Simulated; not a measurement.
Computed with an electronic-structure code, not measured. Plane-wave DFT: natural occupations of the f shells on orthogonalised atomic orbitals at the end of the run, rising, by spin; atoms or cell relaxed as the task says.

```
cell
1.0
     0.0000   -9.0829    0.0000
     9.0829    0.0000    0.0000
    -4.5415    4.5415    7.5979
Er Ba Br F
1 7 8 8
Direct
  0.6712 0.9213 0.8425
  0.1523 0.9023 0.8046
  0.6520 0.4020 0.8041
  0.1542 0.4042 0.8085
  0.5946 0.3449 0.1895
  0.0949 0.3449 0.1895
  0.5946 0.8446 0.1895
  0.0949 0.8446 0.1895
  0.3346 0.5848 0.6522
  0.8176 0.5848 0.6522
  0.3346 0.0674 0.6522
  0.8176 0.0674 0.6522
  0.4228 0.1728 0.3456
  0.9307 0.1807 0.3615
  0.4223 0.6723 0.3447
  0.9228 0.6728 0.3456
  0.7457 0.7684 0.9914
  0.2479 0.7504 0.9959
  0.7457 0.2230 0.9914
  0.2479 0.2454 0.9959
  0.9955 0.4979 0.9958
  0.5003 0.4979 0.9958
  0.9728 0.9962 0.9924
  0.5196 0.9962 0.9924
```

Starting moments (μB): Er 3; others 0.

| quantity | value |
| --- | --- |
| cell charge | 0 e |
| spin | collinear |
| scf start | searched state |
| lower state search | off |
| functional | PBE |
| wave cutoff | 420 eV |
| k mesh | 2, 2, 2 |
| k shift | 0, 0, 0 mesh steps |
| gaussian smearing | 0.02 eV |
| task | relax atoms |

```json
{"hubbard element": "Er", "hubbard shell": "f", "hubbard u eff (eV)": "6"}
```

Results:

```csv
shell atom,shell element,shell spin,shell occupation 1 (e),shell occupation 2 (e),shell occupation 3 (e),shell occupation 4 (e),shell occupation 5 (e),shell occupation 6 (e),shell occupation 7 (e)
1,Er,up,1,1,1,1,1,1,1
1,Er,down,0,0,1,1,1,1,1
```

Caveats: occupations loosely converged; open f or d shells may hold a state above the lowest; the supercell is small; a known weakness of the program can leave open 4f or 5f shells on a higher state.

Timing: 5 timed runs behind this needed 3.2 s to 2.6 min of wall time each (median 14 s), on 8 threads of Arm Neoverse V1. For example: PBE single point (24 atoms), 3.2 s; PBE cell relaxation (6 atoms), 14 s; PBE phonon run, 31 s; PBE+U relaxation (24 atoms), 2.6 min. Launch command: `dft run input.yaml --threads 8 --pin off --max-ram 14336MiB --backend cpu --events-out ev --progress --plain --runs-dir out`. Each time covers all that its run computed. The hosts were shared, and the program was a development build.
